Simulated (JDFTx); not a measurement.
# Ge (Fd-3m) in JDFTx: equation of state

How stiff is Ge in PBE, and what volume does it want? The cell is scaled to several volumes.

All numbers are computed with JDFTx 1.7.0 (patched build); they aren't measurements. Logs are shortened: lines on timing, memory, paths and dates and some standing lists are left out, and cuts for length are marked. The log counts tension as positive stress, the text compression.

## Step 1: Starting point

The structure is cubic, space group Fd-3m (No. 227). The conventional cell has a = 5.658 Å, b = 5.658 Å, c = 5.658 Å, α = 90.00°, β = 90.00°, γ = 90.00°. Ge (site symmetry -43m) has 4 Ge at 2.45 Å as nearest neighbours.

## Step 2: Equation of state, PBE, 21.28 Å³/atom (volume scaled by 0.94)

Ge.in reads:

```
lattice \
    0.0000000000     5.2367352216     5.2367352216 \
    5.2367352216     0.0000000000     5.2367352216 \
    5.2367352216     5.2367352216     0.0000000000
coords-type Lattice
ion Ge     0.7500000000     0.7500000000     0.7500000000 1
ion Ge     0.5000000000     0.5000000000     0.5000000000 1

ion-species pseudo/Ge.upf
elec-cutoff 39
elec-ex-corr gga-PBE
kpoint-folding 8 8 8
elec-smearing Fermi 0.0018374661
elec-n-bands 21
electronic-SCF nIterations 100 energyDiffThreshold 1e-08
electronic-minimize nIterations 30 energyDiffThreshold 1e-7
forces-output-coords Cartesian

dump-name run.$VAR
dump End Ecomponents EigStats BandEigs Kpoints Forces Stress ElecDensity Dtot KEdensity
```

Potentials or basis: PseudoDojo-SR-PBE-0.5-standard.

Run with:

```sh
$ jdftx -c 1 -i Ge.in -o Ge.out
```

The program printed:

```text
*************** JDFTx 1.7.0 (patched build) ***************

[... 9 lines left out ...]
---------- Initializing the Grid ----------
R =
[            0      5.23674      5.23674  ]
[      5.23674            0      5.23674  ]
[      5.23674      5.23674            0  ]
unit cell volume = 287.218
G =
[  -0.599914   0.599914   0.599914  ]
[   0.599914  -0.599914   0.599914  ]
[   0.599914   0.599914  -0.599914  ]
Minimum fftbox size, Smin = [  44  44  44  ]
Chosen fftbox size, S = [  48  48  48  ]

---------- Exchange Correlation functional ----------
Initalized PBE GGA exchange.
Initalized PBE GGA correlation.

---------- Setting up pseudopotentials ----------
Width of ionic core gaussian charges (only for fluid interactions / plotting) set to 0

Reading pseudopotential file 'pseudo/Ge.upf':
  'Ge' pseudopotential, 'PBE' functional
  Generated using ONCVPSP code by D. R. Hamann
  14 valence electrons, 3 orbitals, 6 projectors, 1001 radial grid points, with lMax = 2
    3D    l: 2   occupation: 10.0   eigenvalue: -1.077154
    4S    l: 0   occupation:  2.0   eigenvalue: -0.431124
    4P    l: 1   occupation:  2.0   eigenvalue: -0.143154
  Core radius for overlap checks: 1.83 bohrs.

Initialized 1 species with 2 total atoms.

Folded 1 k-points by 8x8x8 to 512 k-points.

---------- Setting up k-points, bands, fillings ----------
Reduced to 29 k-points under symmetry.
Computing the number of bands and number of electrons
Calculating initial fillings.
nElectrons:  28.000000   nBands: 21   nStates: 29

----- Setting up reduced wavefunction bases (one per k-point) -----
average nbasis = 3342.205 , ideal nbasis = 3341.202

---------- Setting up ewald sum ----------
Optimum gaussian width for ewald sums = 2.378435 bohr.
Real space sum over 1331 unit cells with max indices [  5  5  5  ]
Reciprocal space sum over 2197 terms with max indices [  6  6  6  ]

---------- Allocating electronic variables ----------
Initializing wave functions:  linear combination of atomic orbitals
Note: number of bands (21) exceeds available atomic orbitals (18)
Ge pseudo-atom occupations:   s ( 2 )  p ( 2 )  d ( 10 )
	FillingsUpdate:  mu: +0.399063462  nElectrons: 28.000000
LCAOMinimize: Iter:   0  F: -159.7769836999574125  |grad|_K:  4.252e-05  alpha:  1.000e+00
	FillingsUpdate:  mu: +0.399041385  nElectrons: 28.000000
LCAOMinimize: Iter:   1  F: -159.7769951870497778  |grad|_K:  6.384e-07  alpha:  9.937e-01  linmin: -1.428e-02  cgtest:  2.308e-01
LCAOMinimize: Encountered beta<0, resetting CG.
[... 16 lines of inner loops ...]
LCAOMinimize: 	Step failed to reduce F after 3 attempts. Quitting step.
LCAOMinimize: 	Undoing step.
LCAOMinimize: 	Step failed along negative gradient direction.
LCAOMinimize: Probably at roundoff error limit. (Stopping)

-------- Electronic minimization -----------
Will mix electronic density at each iteration.
	FillingsUpdate:  mu: +0.399043081  nElectrons: 28.000000
	FillingsUpdate:  mu: +0.382963644  nElectrons: 28.000000
SCF: Cycle:  0   F: -159.821978174935708   dF: -4.498e-02   |Residual|: 4.936e-02   |deigs|: 1.840e-01
	FillingsUpdate:  mu: +0.385709275  nElectrons: 28.000000
SCF: Cycle:  1   F: -159.822977160853583   dF: -9.990e-04   |Residual|: 2.795e-02   |deigs|: 5.935e-03
	FillingsUpdate:  mu: +0.390370166  nElectrons: 28.000000
SCF: Cycle:  2   F: -159.823161498748107   dF: -1.843e-04   |Residual|: 4.478e-03   |deigs|: 4.844e-03
	FillingsUpdate:  mu: +0.390572949  nElectrons: 28.000000
SCF: Cycle:  3   F: -159.823168438167244   dF: -6.939e-06   |Residual|: 2.023e-03   |deigs|: 8.721e-04
	FillingsUpdate:  mu: +0.391092492  nElectrons: 28.000000
SCF: Cycle:  4   F: -159.823170274382875   dF: -1.836e-06   |Residual|: 6.205e-04   |deigs|: 6.034e-04
	FillingsUpdate:  mu: +0.391137451  nElectrons: 28.000000
SCF: Cycle:  5   F: -159.823170523517234   dF: -2.491e-07   |Residual|: 3.952e-04   |deigs|: 1.580e-04
	FillingsUpdate:  mu: +0.391142568  nElectrons: 28.000000
SCF: Cycle:  6   F: -159.823170572942985   dF: -4.943e-08   |Residual|: 4.600e-05   |deigs|: 9.879e-05
	FillingsUpdate:  mu: +0.391151624  nElectrons: 28.000000
SCF: Cycle:  7   F: -159.823170580664595   dF: -7.722e-09   |Residual|: 3.014e-05   |deigs|: 8.304e-05
	FillingsUpdate:  mu: +0.391151601  nElectrons: 28.000000
SCF: Cycle:  8   F: -159.823170582804210   dF: -2.140e-09   |Residual|: 1.233e-05   |deigs|: 5.140e-05
SCF: Converged (|Delta E|<1.000000e-08 for 2 iters).

Setting wave functions to eigenvectors of Hamiltonian

# Stress tensor in Cartesian coordinates [Eh/a0^3]:
[ -0.000310742            0            0  ]
[            0 -0.000310742            0  ]
[            0            0 -0.000310742  ]

# Ionic positions in lattice coordinates:
ion Ge   0.750000000000000   0.750000000000000   0.750000000000000 1
ion Ge   0.500000000000000   0.500000000000000   0.500000000000000 1

# Forces in Cartesian coordinates:
force Ge   0.000000000000000  -0.000000000000000   0.000000000000000 1
force Ge   0.000000000000000  -0.000000000000000  -0.000000000000000 1

# Energy components:
   Eewald =     -100.8082681263786782
       EH =       54.1225436998403708
     Eloc =     -128.1975017314460104
      Enl =      -94.1726889373136657
      Exc =      -43.6931914939783823
 Exc_core =       18.8142561067412899
       KE =      134.1116864380403229
-------------------------------------
     Etot =     -159.8231640444947459
       TS =        0.0000065383094581
-------------------------------------
        F =     -159.8231705828042095

IonicMinimize: Iter:   0  F: -159.823170582804210  |grad|_K:  4.167e-36
IonicMinimize: Converged (|grad|_K<1.000000e-04).

#--- Lowdin population analysis ---
# oxidation-state Ge +0.022 +0.022

Dumping 'run.eigStats' ...
	eMin: -0.535251 at state 19 ( [ +0.000000 +0.375000 -0.375000 ] spin 0 )
	HOMO: +0.384739 at state 0 ( [ +0.000000 +0.000000 +0.000000 ] spin 0 )
	mu  : +0.391152
	LUMO: +0.398608 at state 4 ( [ +0.000000 +0.000000 +0.500000 ] spin 0 )
	eMax: +0.908781 at state 19 ( [ +0.000000 +0.375000 -0.375000 ] spin 0 )
	HOMO-LUMO gap: +0.013870
	Optical gap  : +0.022473 at state 0 ( [ +0.000000 +0.000000 +0.000000 ] spin 0 )
Done!
```

Wall time 2.2 min (1 thread of Arm Neoverse V1, shared host); peak memory 0.13 GiB.

Results:

- Free energy: -4349.0100 eV
- Pressure: 9.1 GPa
- Band gap on the k mesh: 0.38 eV, indirect (least direct gap 0.61 eV)

Caveat: the empty levels aren't tightly converged.

## Step 3: Equation of state, PBE, 21.73 Å³/atom (volume scaled by 0.96)

Ge.in reads:

```
lattice \
    0.0000000000     5.2736148538     5.2736148538 \
    5.2736148538     0.0000000000     5.2736148538 \
    5.2736148538     5.2736148538     0.0000000000
coords-type Lattice
ion Ge     0.7500000000     0.7500000000     0.7500000000 1
ion Ge     0.5000000000     0.5000000000     0.5000000000 1

ion-species pseudo/Ge.upf
elec-cutoff 39
elec-ex-corr gga-PBE
kpoint-folding 8 8 8
elec-smearing Fermi 0.0018374661
elec-n-bands 21
electronic-SCF nIterations 100 energyDiffThreshold 1e-08
electronic-minimize nIterations 30 energyDiffThreshold 1e-7
forces-output-coords Cartesian

dump-name run.$VAR
dump End Ecomponents EigStats BandEigs Kpoints Forces Stress
```

Potentials or basis: PseudoDojo-SR-PBE-0.5-standard.

Run with:

```sh
$ jdftx -c 1 -i Ge.in -o Ge.out
```

It took 1.8 min on 1 thread of Arm Neoverse V1, shared host; peak memory 0.14 GiB.

The run converged. Its results:

* Free energy: -4349.0560 eV
* Pressure: 7.1 GPa
* Band gap on the k mesh: 0.31 eV, indirect (least direct gap 0.41 eV)

Caveat: the empty levels aren't tightly converged.

## Step 4: Equation of state, PBE, 22.19 Å³/atom (volume scaled by 0.98)

Ge.in, as its differences from that of step 3:

```diff
@@ -1,5 +1,5 @@
 lattice \
-    0.0000000000     5.2736148538     5.2736148538 \
-    5.2736148538     0.0000000000     5.2736148538 \
-    5.2736148538     5.2736148538     0.0000000000
+    0.0000000000     5.3099857607     5.3099857607 \
+    5.3099857607     0.0000000000     5.3099857607 \
+    5.3099857607     5.3099857607     0.0000000000
 coords-type Lattice
```

Run with:

```sh
$ jdftx -c 1 -i Ge.in -o Ge.out
```

Run time: 1.8 min. Hardware: 1 thread of Arm Neoverse V1, shared host; peak memory 0.14 GiB.

The run converged. Its results:

| Property | Result |
| --- | --- |
| Free energy | -4349.0911 eV |
| Pressure | 5.3 GPa |
| Band gap on the k mesh | 0.22 eV, direct |

Caveat: the empty levels aren't tightly converged.

## Step 5: Equation of state, PBE, 22.64 Å³/atom

Ge.in, as its differences from that of step 4:

```diff
@@ -1,5 +1,5 @@
 lattice \
-    0.0000000000     5.3099857607     5.3099857607 \
-    5.3099857607     0.0000000000     5.3099857607 \
-    5.3099857607     5.3099857607     0.0000000000
+    0.0000000000     5.3458651312     5.3458651312 \
+    5.3458651312     0.0000000000     5.3458651312 \
+    5.3458651312     5.3458651312     0.0000000000
 coords-type Lattice
```

Run with:

```sh
$ jdftx -c 1 -i Ge.in -o Ge.out
```

Run time: 1.7 min. Hardware: 1 thread of Arm Neoverse V1, shared host; peak memory 0.14 GiB.

Results (log left out):

```
Free energy            : -4349.1167 eV
Pressure               : 3.7 GPa
Band gap on the k mesh : none (metal or under the smearing width)
```

## Step 6: Equation of state, PBE, 23.09 Å³/atom (volume scaled by 1.02)

Ge.in, as its differences from that of step 5:

```diff
@@ -1,5 +1,5 @@
 lattice \
-    0.0000000000     5.3458651312     5.3458651312 \
-    5.3458651312     0.0000000000     5.3458651312 \
-    5.3458651312     5.3458651312     0.0000000000
+    0.0000000000     5.3812692433     5.3812692433 \
+    5.3812692433     0.0000000000     5.3812692433 \
+    5.3812692433     5.3812692433     0.0000000000
 coords-type Lattice
```

Potentials or basis: PseudoDojo-SR-PBE-0.5-standard.

Run with:

```sh
$ jdftx -c 1 -i Ge.in -o Ge.out
```

It took 1.7 min on 1 thread of Arm Neoverse V1, shared host; peak memory 0.14 GiB.

Results (log left out):

```yaml
Free_energy: -4349.1338 eV
Pressure: 2.3 GPa
Band_gap_on_the_k_mesh: none (metal or under the smearing width)
```

## Step 7: Equation of state, PBE, 23.54 Å³/atom (volume scaled by 1.04)

Ge.in, as its differences from that of step 6:

```diff
@@ -1,5 +1,5 @@
 lattice \
-    0.0000000000     5.3812692433     5.3812692433 \
-    5.3812692433     0.0000000000     5.3812692433 \
-    5.3812692433     5.3812692433     0.0000000000
+    0.0000000000     5.4162135293     5.4162135293 \
+    5.4162135293     0.0000000000     5.4162135293 \
+    5.4162135293     5.4162135293     0.0000000000
 coords-type Lattice
```

Run with:

```sh
$ jdftx -c 1 -i Ge.in -o Ge.out
```

Run time: 1.7 min. Hardware: 1 thread of Arm Neoverse V1, shared host; peak memory 0.15 GiB.

The run converged. Its results:

```
Free energy            : -4349.1433 eV
Pressure               : 1.0 GPa
Band gap on the k mesh : none (metal or under the smearing width)
```

## Step 8: Equation of state, PBE, 24.00 Å³/atom (volume scaled by 1.06)

Ge.in, as its differences from that of step 7:

```diff
@@ -1,5 +1,5 @@
 lattice \
-    0.0000000000     5.4162135293     5.4162135293 \
-    5.4162135293     0.0000000000     5.4162135293 \
-    5.4162135293     5.4162135293     0.0000000000
+    0.0000000000     5.4507126348     5.4507126348 \
+    5.4507126348     0.0000000000     5.4507126348 \
+    5.4507126348     5.4507126348     0.0000000000
 coords-type Lattice
```

Run with:

```sh
$ jdftx -c 1 -i Ge.in -o Ge.out
```

It took 1.7 min on 1 thread of Arm Neoverse V1, shared host; peak memory 0.15 GiB.

Results (log left out):

```yaml
Free_energy: -4349.1459 eV
Pressure: -0.1 GPa
Band_gap_on_the_k_mesh: none (metal or under the smearing width)
```

## Step 9: Equation of state, PBE

Potentials or basis: PseudoDojo-SR-PBE-0.5-standard.

No new run: the results of the series are fitted here.

Results:

```
Equilibrium volume : 23.96 Å³/atom (rough: see the caveat)
Bulk modulus       : 58 GPa (rough)
```

Energy against volume, from the lowest point:
```
volume (Å³/atom)  energy (meV/atom)
          21.281              67.94
          21.733              44.96
          22.186              27.39
          22.639              14.61
          23.092               6.04
          23.545               1.28
          23.997               0.00
```

Caveat: the empty levels aren't tightly converged; the minimum lies near or beyond the end of the volumes run.
